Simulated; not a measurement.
Crystal: SrO.

```
Sr O
1.0
     0.00000    2.56630    2.56630
     2.56630    0.00000    2.56630
     2.56630    2.56630    0.00000
Sr O
1 1
Direct
  0.50000 0.50000 0.50000
  0.00000 0.00000 0.00000
```

Program: an electronic-structure code. Alike in all runs: cell as given.

**Question.** Order these runs on this cell by their pressure, lowest first.
A. level BLYP; potentials or basis all-electron LAPW, scalar-relativistic; spin off; k mesh 9 × 9 × 9; cutoff (eV) 217; smearing fermi-dirac 0.05 eV; basis error allowed 0.001 eV/atom; mesh quality not flagged
B. level r2SCAN; potentials or basis all-electron LAPW, scalar-relativistic; spin off; k mesh 9 × 9 × 9; cutoff (eV) 217; smearing fermi-dirac 0.05 eV; basis error allowed 0.001 eV/atom; mesh quality not flagged
C. level LDA; potentials or basis all-electron LAPW, relativistic spinors; spin SOC, no magnetisation; k mesh 7 × 7 × 7; cutoff (eV) 220; smearing fermi-dirac 0.05 eV; basis error allowed 0.001 eV/atom; mesh quality not flagged
D. level PBE; potentials or basis all-electron LAPW, scalar-relativistic; spin off; k mesh 4 × 4 × 4; cutoff (eV) 200; smearing fermi-dirac 0.02 eV; basis error allowed 0.002 eV/atom; mesh quality coarse
E. level PBEsol; potentials or basis all-electron LAPW, relativistic spinors; spin SOC, no magnetisation; k mesh 7 × 7 × 7; cutoff (eV) 221; smearing fermi-dirac 0.05 eV; basis error allowed 0.001 eV/atom; mesh quality not flagged

**Answer.** C (-3.8 GPa), E (-0.6 GPa), B (1.5 GPa), D (3.3 GPa), A (6.2 GPa).

Caveats: some runs use coarse meshes.

Not every run made on this cell is shown here.

Wall time of the runs with 2 atoms in the input: PBE single point, 1.9 s; r2SCAN band structure, 9.2 s; BLYP band structure, 9.9 s; PBEsol band structure with spin-orbit coupling, 20 s; LDA band structure with spin-orbit coupling, 65 s. They ran on one thread of various AMD EPYC, Arm Neoverse and Intel Xeon processors. This isn't a like-for-like benchmark. The hosts were shared, and the program was a development build.
